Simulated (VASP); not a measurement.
Crystal: SiF4.

```
CELL_PARAMETERS angstrom
-2.70500 2.70500 2.70500
2.70500 -2.70500 2.70500
5.41000 5.41000 0.00000
ATOMIC_POSITIONS crystal
Si 0.92409 0.00073 0.97638
Si 0.42409 0.50073 0.47638
F 0.19098 0.17182 0.17791
F 0.69098 0.67182 0.67791
F 0.67498 0.99982 0.00591
F 0.17498 0.49982 0.50591
F 0.69098 0.67182 0.33391
F 0.19098 0.17182 0.83391
F 0.01898 0.65582 0.00591
F 0.51898 0.15582 0.50591
```

The cell isn't the ideal one: atoms moved 0.5 Å in one direction.

Base run:

| Quantity | Value |
| --- | --- |
| Program | VASP 6.6.1 |
| Functional | PBEsol |
| Potentials or basis | VASP PAW PBE potentials, release 64 (Si, F) |
| Cutoff | 520 eV |
| k mesh | 5 × 5 × 3 |
| Occupations | fermi-dirac, width 0.05 eV |
| Spin | no spin polarisation |

Its results: band gap on the k mesh 4.52 eV; pressure 18.9 GPa; largest force 47.772 eV/Å.

After a change of settings the same cell gave: band gap on the k mesh 4.61 eV; pressure 21.1 GPa; largest force 47.253 eV/Å. Which change was it?
A. functional from PBEsol to SCAN
B. functional from PBEsol to TPSS
C. functional from PBEsol to BLYP
D. functional from PBEsol to revPBE

C.

BLYP binds less tightly than PBEsol, so the same cell stands under more pressure.

Caveats: the PAW data sets were made with another functional, which shifts forces and pressure a little.

Runs at the PBE level aren't shown here.

Cost: 10 timed runs behind this (inputs of 10 atoms) took 5.6 to 20 min of wall time each (median 6.6 min), on one MPI rank of Intel Xeon Platinum 8488C (Sapphire Rapids). Among them: BLYP band structure, 6.2 min; revPBE band structure, 6.2 min; TPSS band structure, 19 min; SCAN band structure, 20 min. The times give a sense of scale, and aren't a controlled comparison. The hosts were shared with other jobs, which can slow a run.
